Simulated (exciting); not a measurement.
# NbRu (Pm-3m) in exciting: notebook

Aim: see how the results for NbRu move with the level of theory and the settings. Levels: PBE+D2, PBEsol+D2, LDA. Tasks: band structure, effective masses, real-space fields.

All numbers are computed with exciting sodium; they aren't measurements. Logs are shortened: lines on timing, memory, paths and dates and some standing lists are left out, and cuts for length are marked.

## 1. The crystal as given

Symmetry: Pm-3m, No. 221, cubic system. Conventional cell: a = 3.184 Å, b = 3.184 Å, c = 3.184 Å, α = 90.00°, β = 90.00°, γ = 90.00°. Ru (site symmetry m-3m) is surrounded by 8 Nb at 2.76 Å. Nb (site symmetry m-3m) is surrounded by 8 Ru at 2.76 Å.

## 2. Band structure, PBE+D2

Contents of input.xml:

```xml
<input>
  <title>NbRu</title>
  <structure speciespath="./" tshift="false" cartesian="true">
    <crystal scale="1.88972612463">
      <basevect>3.184000000000 0.000000000000 0.000000000000</basevect>
      <basevect>0.000000000000 3.184000000000 0.000000000000</basevect>
      <basevect>0.000000000000 0.000000000000 3.184000000000</basevect>
    </crystal>
    <species speciesfile="Ru.xml" rmt="2.3">
      <atom coord="3.008443990404 3.008443990404 3.008443990404"/>
    </species>
    <species speciesfile="Nb.xml" rmt="2.3">
      <atom coord="0.000000000000 0.000000000000 0.000000000000"/>
    </species>
  </structure>
  <groundstate do="fromscratch" ngridk="8 8 8" rgkmax="8" gmaxvr="14" lmaxapw="10" lmaxmat="10" lmaxvr="8" xctype="GGA_PBE" stype="Fermi Dirac" swidth="0.00036749" nempty="18" ValenceRelativity="iora*" epsengy="1e-05" epspot="1e-05" maxscl="60" outputlevel="normal"/>
  <properties>
    <bandstructure>
      <plot1d>
        <path steps="80">
          <point coord="0 0 0" label="G"/>
          <point coord="0 0.5 0" label="X"/>
          <point coord="0.5 0.5 0" label="M"/>
          <point coord="0 0 0" label="G"/>
          <point coord="0.5 0.5 0.5" label="R"/>
          <point coord="0 0.5 0" label="X" breakafter="true"/>
          <point coord="0.5 0.5 0" label="M"/>
          <point coord="0.5 0.5 0.5" label="R"/>
        </path>
      </plot1d>
    </bandstructure>
    <dos nwdos="300" winddos="-0.6 0.5" inttype="tetra" ngrdos="100" nsmdos="1" lmirep="true"/>
    <DFTD2/>
  </properties>
</input>
```

Potentials or basis: all-electron LAPW+lo, shipped species files, valence relativity iora*.

Started as:

```
OMP_NUM_THREADS=1 exciting_smp
```

INFO.OUT:

```text
================================================================================
EXCITING SODIUM started
[... 10 lines left out ...]

 Lattice vectors (cartesian) :
      6.0168879808      0.0000000000      0.0000000000
      0.0000000000      6.0168879808      0.0000000000
      0.0000000000      0.0000000000      6.0168879808

 Reciprocal lattice vectors (cartesian) :
      1.0442583155      0.0000000000      0.0000000000
      0.0000000000      1.0442583155      0.0000000000
      0.0000000000      0.0000000000      1.0442583155

 Unit cell volume                           :     217.8290404154
 Brillouin zone volume                      :       1.1387380350

 Species :    1 (Ru)
     parameters loaded from                 :    Ru.xml
     name                                   :    ruthenium
     nuclear charge                         :     -44.00000000
     electronic charge                      :      44.00000000
     atomic mass                            :  184239.33920000
     muffin-tin radius                      :       2.30000000
     # of radial points in muffin-tin       :     400

     atomic positions (cartesian) :
       1 :   3.00844399  3.00844399  3.00844399

 Species :    2 (Nb)
     parameters loaded from                 :    Nb.xml
     name                                   :    niobium
     nuclear charge                         :     -41.00000000
     electronic charge                      :      41.00000000
     atomic mass                            :  169357.97030000
     muffin-tin radius                      :       2.30000000
     # of radial points in muffin-tin       :     400

     atomic positions (cartesian) :
       1 :   0.00000000  0.00000000  0.00000000

 Total number of atoms per unit cell        :       2

 Spin treatment                             :    spin-unpolarised

 Number of Bravais lattice symmetries       :      48
 Number of crystal symmetries               :      48

 k-point grid                               :       8    8    8
 Total number of k-points                   :      35
 k-point set is reduced with crystal symmetries

 R^MT_min * |G+k|_max (rgkmax)              :       8.00000000
 Species with R^MT_min                      :       1 (Ru)
 Maximum |G+k| for APW functions            :       3.47826087
 Maximum |G| for potential and density      :      14.00000000

 G-vector grid sizes                        :      27    27    27
 Total number of G-vectors                  :   10059

 Maximum angular momentum used for
     APW functions                          :      10
     computing H and O matrix elements      :      10
     potential and density                  :       8
     inner part of muffin-tin               :       2

 Total nuclear charge                       :     -85.00000000
 Total electronic charge                    :      85.00000000
 Total core charge                          :      56.00000000
 Total valence charge                       :      29.00000000

 Number of empty states                     :      18
 Total number of valence states             :      33

 Maximum Hamiltonian size                   :     197
 Maximum number of plane-waves              :     171
 Total number of local-orbitals             :      26

 Exchange-correlation type                  :      20
     Perdew-Burke-Ernzerhof, Phys. Rev. Lett. 77, 3865 (1996)
     Generalised gradient approximation (GGA)

 Smearing scheme                            :    Fermi-Dirac
 Smearing width                             :       0.00036749

 Using multisecant Broyden potential mixing
[... 16 lines left out ...]
+ SCF iteration number :    1                                                  +
++++++++++++++++++++++++++++++++++++++++++++++++++++++++++++++++++++++++++++++++
 Total energy                               :     -8337.05080510
 _______________________________________________________________
 Fermi energy                               :         0.51695328
 Kinetic energy                             :      8679.33733232
 Coulomb energy                             :    -16763.81103305
 Exchange energy                            :      -248.10509566
 Correlation energy                         :        -4.47200871

 DOS at Fermi energy (states/Ha/cell)       :       118.16784662

 Electron charges :
     core                                   :        56.00000000
     core leakage                           :         0.00001002
     valence                                :        29.00000000
     interstitial                           :         4.92930578
     charge in muffin-tin spheres :
                  atom     1    Ru          :        42.11334062
                  atom     2    Nb          :        37.95735360
     total charge in muffin-tins            :        80.07069422
     total charge                           :        85.00000000

++++++++++++++++++++++++++++++++++++++++++++++++++++++++++++++++++++++++++++++++
+ SCF iteration number :    2                                                  +
++++++++++++++++++++++++++++++++++++++++++++++++++++++++++++++++++++++++++++++++
 Total energy                               :     -8342.25809165
 _______________________________________________________________
 Fermi energy                               :         0.50515228
 Kinetic energy                             :      8676.12010205
 Coulomb energy                             :    -16765.72176636
 Exchange energy                            :      -248.18446809
 Correlation energy                         :        -4.47195926

 DOS at Fermi energy (states/Ha/cell)       :        97.19669860

 Electron charges :
     core                                   :        56.00000000
     core leakage                           :         0.00000959
     valence                                :        29.00000000
     interstitial                           :         4.89122412
     charge in muffin-tin spheres :
                  atom     1    Ru          :        41.77547796
                  atom     2    Nb          :        38.33329792
     total charge in muffin-tins            :        80.10877588
     total charge                           :        85.00000000

 RMS change in effective potential (target) :  0.555689E-01  ( 0.100000E-04)
 Absolute change in total energy   (target) :   5.20729      ( 0.100000E-04)
 Charge distance                   (target) :  0.986701E-02  ( 0.100000E-04)

++++++++++++++++++++++++++++++++++++++++++++++++++++++++++++++++++++++++++++++++
+ SCF iteration number :    3                                                  +
++++++++++++++++++++++++++++++++++++++++++++++++++++++++++++++++++++++++++++++++
 Total energy                               :     -8352.74698574
 _______________________________________________________________
 Fermi energy                               :         0.48762520
 Kinetic energy                             :      8669.81304809
 Coulomb energy                             :    -16769.58314559
 Exchange energy                            :      -248.50646976
 Correlation energy                         :        -4.47041847

 DOS at Fermi energy (states/Ha/cell)       :       101.36742777

 Electron charges :
     core                                   :        56.00000000
     core leakage                           :         0.00000951
     valence                                :        29.00000000
     interstitial                           :         4.61934694
     charge in muffin-tin spheres :
                  atom     1    Ru          :        42.35270561
                  atom     2    Nb          :        38.02794745
     total charge in muffin-tins            :        80.38065306
     total charge                           :        85.00000000
[... 352 lines left out ...]
 DOS at Fermi energy (states/Ha/cell)       :       219.78954945

 Electron charges :
     core                                   :        56.00000000
     core leakage                           :         0.00000945
     valence                                :        29.00000000
     interstitial                           :         4.63819169
     charge in muffin-tin spheres :
                  atom     1    Ru          :        42.03953777
                  atom     2    Nb          :        38.32227054
     total charge in muffin-tins            :        80.36180831
     total charge                           :        85.00000000

 RMS change in effective potential (target) :  0.446027E-07  ( 0.100000E-04)
 Absolute change in total energy   (target) :  0.568437E-05  ( 0.100000E-04)
 Charge distance                   (target) :  0.124137E-07  ( 0.100000E-04)

++++++++++++++++++++++++++++++++++++++++++++++++++++++++++++++++++++++++++++++++
+ SCF iteration number :   17                                                  +
++++++++++++++++++++++++++++++++++++++++++++++++++++++++++++++++++++++++++++++++
 Total energy                               :     -8352.34111960
 _______________________________________________________________
 Fermi energy                               :         0.47351377
 Kinetic energy                             :      8668.99675760
 Coulomb energy                             :    -16768.42148948
 Exchange energy                            :      -248.44608892
 Correlation energy                         :        -4.47029879

 DOS at Fermi energy (states/Ha/cell)       :       219.78945185

 Electron charges :
     core                                   :        56.00000000
     core leakage                           :         0.00000945
     valence                                :        29.00000000
     interstitial                           :         4.63819174
     charge in muffin-tin spheres :
                  atom     1    Ru          :        42.03953770
                  atom     2    Nb          :        38.32227056
     total charge in muffin-tins            :        80.36180826
     total charge                           :        85.00000000

 RMS change in effective potential (target) :  0.363384E-07  ( 0.100000E-04)
 Absolute change in total energy   (target) :  0.113977E-05  ( 0.100000E-04)
 Charge distance                   (target) :  0.162362E-08  ( 0.100000E-04)

++++++++++++++++++++++++++++++++++++++++++++++++++++++++++++++++++++++++++++++++
| Convergency criteria checked for the last 2 iterations                       +
| Convergence targets achieved. Performing final SCF iteration                 +
++++++++++++++++++++++++++++++++++++++++++++++++++++++++++++++++++++++++++++++++
 Total energy                               :     -8352.34111951
 _______________________________________________________________
 Fermi energy                               :         0.47351377
 Kinetic energy                             :      8668.99675766
 Coulomb energy                             :    -16768.42148946
 Exchange energy                            :      -248.44608892
 Correlation energy                         :        -4.47029879

 DOS at Fermi energy (states/Ha/cell)       :       219.78943412

 Electron charges :
     core                                   :        56.00000000
     core leakage                           :         0.00000945
     valence                                :        29.00000000
     interstitial                           :         4.63819174
     charge in muffin-tin spheres :
                  atom     1    Ru          :        42.03953769
                  atom     2    Nb          :        38.32227057
     total charge in muffin-tins            :        80.36180826
     total charge                           :        85.00000000

++++++++++++++++++++++++++++++++++++++++++++++++++++++++++++++++++++++++++++++++
[... 7 lines left out ...]

--------------------------------------------------------------------------------
- CAUTION! Warnings have been written in file WARNING.OUT !                    -
--------------------------------------------------------------------------------
================================================================================
| EXCITING SODIUM stopped                                                      =
================================================================================
```

Wall time 61 s (1 thread of Arm Neoverse V2, shared host); peak memory 0.13 GiB.

What came out:

* Band gap on the k mesh: none (metal or under the smearing width)
* All electrons inside the program's atomic spheres: Ru 42.04; Nb 38.32 (radii Ru 2.3, Nb 2.3 bohr)
* Dispersion energy per atom: -0.644 eV

Levels at the corners of the path, in eV from the Fermi level:
| point | band 11 | band 12 | band 13 | band 14 | band 15 | band 16 | band 17 | band 18 |
| --- | --- | --- | --- | --- | --- | --- | --- | --- |
| Γ | -5.64 | -2.28 | -2.28 | -2.28 | 0.81 | 0.81 | 3.35 | 3.35 |
| X | -3.70 | -2.30 | -2.19 | -2.19 | -1.30 | -0.24 | -0.24 | 0.98 |
| M | -3.90 | -3.90 | -0.27 | 0.08 | 1.04 | 1.04 | 1.32 | 3.18 |
| Γ | -5.64 | -2.28 | -2.28 | -2.28 | 0.81 | 0.81 | 3.35 | 3.35 |
| R | -3.43 | -2.85 | -2.85 | -2.85 | -0.19 | -0.19 | 3.32 | 3.32 |
| X | -3.70 | -2.30 | -2.19 | -2.19 | -1.30 | -0.24 | -0.24 | 0.98 |
| M | -3.90 | -3.90 | -0.27 | 0.08 | 1.04 | 1.04 | 1.32 | 3.18 |
| R | -3.43 | -2.85 | -2.85 | -2.85 | -0.19 | -0.19 | 3.32 | 3.32 |

States per cell in windows of 0.5 eV (zero at the Fermi level; states under -8 eV left out):
```csv
from (eV),total,Ru1 d,Nb2 d,Ru1 p,Nb2 p,Ru1 s,Nb2 s
-8.0,0.00,0.00,0.00,0.00,0.00,0.00,0.00
-7.5,0.04,0.00,0.00,0.00,0.00,0.01,0.01
-7.0,0.07,0.00,0.00,0.00,0.00,0.01,0.01
-6.5,0.11,0.00,0.00,0.00,0.00,0.02,0.01
-6.0,0.25,0.03,0.02,0.00,0.00,0.03,0.02
-5.5,0.99,0.27,0.14,0.01,0.01,0.07,0.04
-5.0,1.52,0.53,0.23,0.02,0.02,0.06,0.04
-4.5,1.34,0.52,0.21,0.02,0.02,0.03,0.03
-4.0,1.89,0.95,0.33,0.02,0.02,0.01,0.00
-3.5,1.33,0.68,0.23,0.02,0.02,0.01,0.00
-3.0,1.70,0.91,0.24,0.03,0.03,0.02,0.01
-2.5,1.42,0.69,0.20,0.04,0.03,0.02,0.01
-2.0,0.86,0.41,0.11,0.03,0.02,0.01,0.01
-1.5,0.34,0.13,0.06,0.02,0.01,0.00,0.00
-1.0,0.32,0.12,0.09,0.01,0.01,0.00,0.00
-0.5,0.94,0.39,0.30,0.02,0.01,0.01,0.00
0.0,2.10,0.82,0.76,0.04,0.01,0.02,0.01
0.5,1.64,0.52,0.71,0.03,0.02,0.01,0.00
1.0,1.32,0.41,0.56,0.03,0.02,0.02,0.00
1.5,0.59,0.14,0.30,0.01,0.01,0.01,0.00
2.0,0.70,0.14,0.43,0.01,0.00,0.00,0.00
2.5,1.20,0.24,0.77,0.01,0.00,0.00,0.00
3.0,0.65,0.14,0.41,0.01,0.00,0.00,0.00
3.5,0.25,0.06,0.13,0.01,0.01,0.00,0.00
4.0,0.38,0.05,0.20,0.02,0.01,0.00,0.01
4.5,0.33,0.04,0.15,0.02,0.01,0.00,0.01
5.0,0.30,0.04,0.12,0.02,0.01,0.00,0.01
5.5,0.28,0.04,0.10,0.02,0.02,0.00,0.01
6.0,0.26,0.04,0.08,0.02,0.02,0.00,0.01
6.5,0.26,0.04,0.07,0.02,0.02,0.01,0.01
7.0,0.24,0.03,0.06,0.02,0.02,0.01,0.00
7.5,0.22,0.02,0.05,0.02,0.02,0.02,0.00
```

Caveat: the dispersion energy is computed afterwards and isn't part of the total energy.

(Part 1 of 3 ends here.)
